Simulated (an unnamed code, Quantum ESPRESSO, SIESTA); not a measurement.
VClO: programs and potentials compared

```
V Cl O
1.0
     3.30000    0.00000    0.00000
     0.00000    3.78000    0.00000
     0.00000    0.00000    7.91000
V Cl O
2 2 2
Cartesian
  1.6500 0.0000 7.0019
  0.0000 1.8900 0.9081
  0.0000 0.0000 5.3163
  1.6500 1.8900 2.5937
  0.0000 0.0000 0.3623
  1.6500 1.8900 7.5477
```

Alike in all runs: task band structure; functional PBEsol; k mesh 8 × 7 × 4; occupations fermi-dirac, width 0.05 eV; collinear spin, ferromagnetic start; no spin-orbit coupling. Pressure is positive in compression and, in plane waves, holds the error of the finite cutoff.

```tsv
program and potentials	plane-wave cutoff (eV)	notes	pressure (GPa)	net moment per atom (μB)	largest force (eV/Å)
SIESTA, files PseudoDojo sr-pbesol-0.4.1-standard, DZP (energy shift 0.003 Ry; two zetas on semicore shells)	-	atomic basis	-1.33	0.67	0.189
Quantum ESPRESSO, GBRV 1.5 PBEsol	612	-	-2.78	0.67	0.285
unnamed code, all-electron LAPW, scalar-relativistic	-	-	-2.79	0.67	0.287
```

Force on atom 1 (V), eV/Å:

```
                                                                                      program and potentials      x      y      z
SIESTA, files PseudoDojo sr-pbesol-0.4.1-standard, DZP (energy shift 0.003 Ry; two zetas on semicore shells)  0.000  0.000  0.189
                                                                           Quantum ESPRESSO, GBRV 1.5 PBEsol  0.000  0.000  0.285
                                                             unnamed, all-electron LAPW, scalar-relativistic  0.000  0.000  0.287
```

The pressure spans -2.79 (unnamed code, all-electron LAPW, scalar-relativistic) to -1.33 GPa (SIESTA, files PseudoDojo sr-pbesol-0.4.1-standard, DZP (energy shift 0.003 Ry; two zetas on semicore shells)), with all-electron results at -2.79. All agree on the net moment per atom. The state is the one that the start led to, which needn't be the lowest. Rows in atomic bases carry the error of their basis and grid, which can be large.

The functional is the same throughout but for its coding, so the spread measures potentials, basis and numerics; runs on potential files found faulty are left out.

Wall times with 6 atoms in the input: PBEsol band structure in the unnamed code, 98 s on 4 threads of Arm Neoverse V2. The times give a sense of scale. The hosts were shared, so the times are rough. The unnamed code was a development build. Quantum ESPRESSO was version 7.5.
